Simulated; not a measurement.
ZrAl under changes of volume

One of the cells (19.617 Å³/atom); the others are scaled copies at fixed shape and fractional positions:

```
Zr Al
1.0
     1.68934   -5.44784    0.00000
     1.68934    5.44784    0.00000
     0.00000    0.00000    4.26311
Zr Al
2 2
Direct
  0.84068 0.15932 0.25000
  0.15932 0.84068 0.75000
  0.57128 0.42872 0.25000
  0.42872 0.57128 0.75000
```

The cell comes from a database or a generator and needn't be the stable form of this composition.

| Property | Result |
| --- | --- |
| Program | unnamed code |
| Functional | PBE |
| Potentials or basis | built-in PAW |
| Cutoff | 420 eV (not typed: the program's choice for these potentials) |
| k mesh | 8 × 8 × 6 |
| Occupations | fermi-dirac, width 0.05 eV |
| Spin | no spin polarisation |

| volume (Å³/atom) | energy over the lowest point (meV/atom) | pressure (GPa) | largest force (eV/Å) |
| --- | --- | --- | --- |
| 18.440 | 32.03 | 8.4 | 0.062 |
| 18.833 | 14.89 | 5.6 | 0.060 |
| 19.225 | ? | ? | ? |
| 19.617 | 0.00 | 0.6 | 0.059 |
| 20.010 | 1.07 | -1.5 | 0.067 |
| 20.402 | 7.10 | -3.4 | 0.074 |
| 20.794 | 17.63 | -5.1 | 0.082 |

Question: What does the run at 19.225 Å³/atom give?

Answer: Energy over the lowest point 4.42 meV/atom; pressure 3.0 GPa; largest force 0.059 eV/Å.

Worked out: A Birch-Murnaghan fit of order 3 (a polynomial in V^(-2/3)) to the other rows has its minimum at 19.73 Å³/atom with B0 = V·E''(V) = 109 GPa and B' = 3.9 at fixed shape and positions, which overstates the stiffness. It gives 4.43 meV/atom at 19.225 Å³/atom, against the run's 4.42, and -dE/dV = 3.0 GPa, against 3.0.

Energies are extrapolated to zero smearing.

Time and hardware: 7 timed runs behind this (PBE single point; inputs of 4 atoms) took 1 to 1.4 s of wall time each (median 1.1 s), on 2 threads of AMD EPYC 9B45 (Zen 5). Launch command: `dft run input.yaml --threads 2 --pin off --max-ram 5120MiB --backend cpu --events-out ev --progress --plain --runs-dir out`. The hosts were shared, so the times are rough. The program was a development build.
